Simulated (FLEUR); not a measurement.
# ZrN (Fm-3m) in FLEUR: further runs, part 2 of 2

FLEUR MaX-R8.1 (later development tree). Earlier steps stand in the parts before.

## Step 3: Single point, PBE (atoms moved at random, drawn with an rms of 0.05 Å)

The input, inp.xml:

```xml
<?xml version="1.0" encoding="UTF-8" standalone="no"?>
<fleurInput fleurInputVersion="0.39">
   <comment>
      ZrN                                                                                                 
   </comment>
   <calculationSetup>
      <cutoffs Kmax="4.68" Gmax="14.5" GmaxXC="14.5" numbands="0"/>
      <scfLoop itmax="60" minDistance="0.00001" maxIterBroyd="15" imix="Anderson" alpha="0.05" precondParam="0.0" spinf="2.0" sdNocoIR="T"/>
      <coreElectrons ctail="T" frcor="F" kcrel="0" coretail_lmax="0"/>
      <xcFunctional name="pbe" relativisticCorrections="F"/>
      <magnetism jspins="1"/>
      <soc l_soc="F" theta="0.0" phi="0.0" spav="F"/>
      <expertModes spex="0" secvar="F"/>
      <geometryOptimization l_f="T" forcealpha="1.0" forcemix="BFGS" epsdisp="0.0005" epsforce="0.0002"/>
      <ldaU l_linMix="F" mixParam="0.05" spinf="1.0"/>
   </calculationSetup>
   <cell>
      <bzIntegration valenceElectrons="17.0" mode="hist" fermiSmearingEnergy="0.00183747">
         <kPointListSelection listName="default-1"/>
         <!-- k-points included here -->
         <xi:include xmlns:xi="http://www.w3.org/2001/XInclude" href="kpts.xml"> </xi:include>
      </bzIntegration>
      <!-- symmetry operations included here -->
      <xi:include xmlns:xi="http://www.w3.org/2001/XInclude" href="sym.xml"> </xi:include>
      <bulkLattice scale="1.0">
         <bravaisMatrix>
            <row-1>    0.0000000000000000     4.3463700865799995     4.3463700865799995</row-1>
            <row-2>    4.3463700865799995     0.0000000000000000     4.3463700865799995</row-2>
            <row-3>    4.3463700865799995     4.3463700865799995     0.0000000000000000</row-3>
         </bravaisMatrix>
      </bulkLattice>
   </cell>
   <atomSpecies>
      <species name="Zirconium (Zr)" element="Zr" atomicNumber="40">
         <mtSphere radius="2.37" gridPoints="801" logIncrement="0.016"/>
         <atomicCutoffs lmax="10" lnonsphr="8"/>
         <electronConfig flipSpins="F">
            <coreConfig>(1s1/2) (2s1/2) (2p1/2) (2p3/2) (3s1/2) (3p1/2) (3p3/2) (3d3/2) (3d5/2)</coreConfig>
            <valenceConfig>(4s1/2) (4p1/2) (4p3/2) (5s1/2) (4d3/2) (4d5/2)</valenceConfig>
            <stateOccupation state="(4d3/2)" spinUp="0.400000" spinDown="0.400000"/>
            <stateOccupation state="(4d5/2)" spinUp="0.600000" spinDown="0.600000"/>
         </electronConfig>
         <energyParameters s="5" p="5" d="4" f="4"/>
         <lo type="SCLO" l="0" n="4" eDeriv="0"/>
         <lo type="SCLO" l="1" n="4" eDeriv="0"/>
         <lo type="SCLO" l="1" n="4" eDeriv="1"/>
         <lo type="SCLO" l="2" n="4" eDeriv="2"/>
         <lo type="SCLO" l="3" n="4" eDeriv="2"/>
      </species>
      <species name="Nitrogen (N)" element="N" atomicNumber="7">
         <mtSphere radius="1.54" gridPoints="519" logIncrement="0.02"/>
         <atomicCutoffs lmax="8" lnonsphr="6"/>
         <electronConfig flipSpins="F">
            <coreConfig>(1s1/2)</coreConfig>
            <valenceConfig>(2s1/2) (2p1/2) (2p3/2)</valenceConfig>
            <stateOccupation state="(2p1/2)" spinUp="0.500000" spinDown="0.500000"/>
            <stateOccupation state="(2p3/2)" spinUp="1.000000" spinDown="1.000000"/>
         </electronConfig>
         <energyParameters s="2" p="2" d="3" f="4"/>
         <lo type="SCLO" l="0" n="2" eDeriv="2"/>
         <lo type="SCLO" l="1" n="2" eDeriv="2"/>
         <lo type="SCLO" l="2" n="3" eDeriv="2"/>
      </species>
   </atomSpecies>
   <atomGroups>
      <atomGroup species="Zirconium (Zr)">
         <relPos label="                   1">.4990760000 -.4958150000 .4978280000</relPos>
         <force calculate="T" relaxXYZ="TTT"/>
      </atomGroup>
      <atomGroup species="Nitrogen (N)">
         <relPos label="                   2">.0004270000 -.0045650000 .0064170000</relPos>
         <force calculate="T" relaxXYZ="TTT"/>
      </atomGroup>
   </atomGroups>
   <output dos="F" band="F" slice="F">
      <checks vchk="F" cdinf="F"/>
      <bandDOS minEnergy="-.5*Htr" maxEnergy="0.5*Htr" sigma="0.015" storeEVData="T"/>
      <vacuumDOS vacdos="F" integ="F" star="F" nstars="0" locx1="0.0" locy1="0.0" locx2="0.0" locy2="0.0" nstm="0" tworkf="0.0"/>
      <unfoldingBand unfoldBand="F" supercellX="1" supercellY="1" supercellZ="1"/>
      <plotting iplot="0" polar="F">
         <plot TwoD="T" vec1="  1.0  0.0  0.0" vec2="  0.0  1.0  0.0" vec3="  0.0  0.0  1.0" zero="  0.0  0.0  0.0" file="plot"/>
      </plotting>
      <chargeDensitySlicing numkpt="0" minEigenval="0.0" maxEigenval="0.0" nnne="0" pallst="F"/>
      <specialOutput eonly="F"/>
      <moessbauerParams electricFieldGradient="T" isomerShift="T" coreHyperfine="T" valenceHyperfine="T"/>
      <magneticCircularDichroism mcd="F" energyLo="-10.0" energyUp="0.0"/>
   </output>
  <!-- We include the file relax.xml here to enable relaxations (see documentation) -->
  <xi:include xmlns:xi="http://www.w3.org/2001/XInclude" href="relax.xml"> <xi:fallback/> </xi:include>
</fleurInput>
```

The input, crystal.txt:

```
ZrN
&input cartesian=F /
0.0000000000  2.3000000000  2.3000000000
2.3000000000  0.0000000000  2.3000000000
2.3000000000  2.3000000000  0.0000000000
1.8897261246
1.0 1.0 1.0

2
40 0.4990760000  0.5041850000  0.4978280000
7 0.0004270000  -0.0045650000  0.0064170000

&kpt div1=10 div2=10 div3=10 gamma=T /
```

Potentials or basis: all-electron, FLAPW.

Run with:

```console
> inpgen -f crystal.txt -profile fastHighL
> # inp.xml edited to the form shown
> fleur_MPI
```

The program printed:

```text
Welcome to FLEUR        (www.flapw.de)
      MaX-Release 8.1          (www.max-centre.eu)

 ========== k-point set info ==========
 Selected k-point list: default-1
 k-point list type: mesh
 10 x 10 x 10
 Number of k points: 504

 ------------Calculation Setup---------------------------
 Number of MPI-tasks      :            1
 Number of PE/node        :            1
 Number of OMP-threads    :            1
 Most efficient MPI parallelization for:
           1           2           3           4           6           7           8           9          12          14          18          21          24          28          36          42          56          63          72          84         126         168         252         504
 Additional eigenvalue parallelization possible
 Number of basis functions:          366
 Approximate size of matrices (H+S) per k-point:         0.004 GB
 --------------------------------------------------------
 Iteration:     1   Distance:      23.92028704 me/bohr^3
 Iteration:     2   Distance:      19.77853208 me/bohr^3
 Iteration:     3   Distance:       6.09640441 me/bohr^3
 Iteration:     4   Distance:       6.44070262 me/bohr^3
 Iteration:     5   Distance:       0.68642395 me/bohr^3
 Iteration:     6   Distance:       0.42888430 me/bohr^3
 Iteration:     7   Distance:       0.14632040 me/bohr^3
 Iteration:     8   Distance:       0.01696632 me/bohr^3
 Iteration:     9   Distance:       0.01293531 me/bohr^3
 Iteration:    10   Distance:       0.00465934 me/bohr^3
 Iteration:    11   Distance:       0.00059883 me/bohr^3
 Iteration:    12   Distance:       0.00032481 me/bohr^3
 Iteration:    13   Distance:       0.00007179 me/bohr^3
 Iteration:    14   Distance:       0.00005016 me/bohr^3
 Iteration:    15   Distance:       0.00001540 me/bohr^3
 Iteration:    16   Distance:       0.00001280 me/bohr^3
 Iteration:    17   Distance:       0.00000553 me/bohr^3
 Reset of history

 ********************************************************************
 Run finished successfully
 Stop message:
   Structural relaxation: new displacements generated
 ********************************************************************
```

It took 30 min on 1 thread of Intel Xeon Platinum 8259CL at 2.50GHz (Skylake/Cascade Lake), shared host; peak memory 0.2 GiB.

What came out:

```yaml
Free_energy: -99433.2530 eV
Largest_force: 0.277 eV/Å
Band_gap_on_the_k_mesh: none (metal or under the smearing width)
Valence_electrons_inside_the_program's_atomic_spheres: Zr 9.49; N 3.76 (radii Zr 2.37, N 1.54 bohr)
```

Forces on the atoms (eV/Å):
```
Zr  -0.003  0.222 -0.166
N    0.003 -0.222  0.166
```

Levels at points of the mesh, in eV from the Fermi level:
```tsv
k point	band 5	band 6	band 7	band 8	band 9	band 10	band 11	band 12
(0.00, 0.00, 0.00)	-16.28	-2.70	-2.70	-2.70	-0.43	-0.42	-0.42	1.53
(0.00, 0.00, 0.50)	-14.12	-7.65	-5.68	-5.68	2.94	3.00	3.01	4.67
(0.00, 0.50, 0.00)	-14.13	-7.65	-5.68	-5.68	2.94	3.00	3.01	4.67
(0.00, 0.50, 0.50)	-15.74	-4.61	-3.57	-3.20	-3.09	3.29	4.43	4.43
(0.50, 0.00, 0.00)	-14.12	-7.65	-5.68	-5.68	2.94	3.00	3.00	4.66
(0.50, 0.00, 0.50)	-15.74	-4.61	-3.52	-3.20	-3.16	3.29	4.43	4.43
(0.50, 0.50, 0.00)	-15.74	-4.61	-3.54	-3.20	-3.13	3.29	4.43	4.43
(0.50, 0.50, 0.50)	-14.12	-7.65	-5.68	-5.68	2.94	3.00	3.00	4.66
```

Core levels (eV from the Fermi level):
| atom | levels |
| --- | --- |
| 1 Zr | 1s1/2 -17812.1, 2s1/2 -2463.2, 2p1/2 -2254.3, 2p3/2 -2168.5, 3s1/2 -399.4, 3p1/2 -321.7, 3p3/2 -308.0, 3d3/2 -171.0, 3d5/2 -168.5 |
| 2 N | 1s1/2 -377.4 |
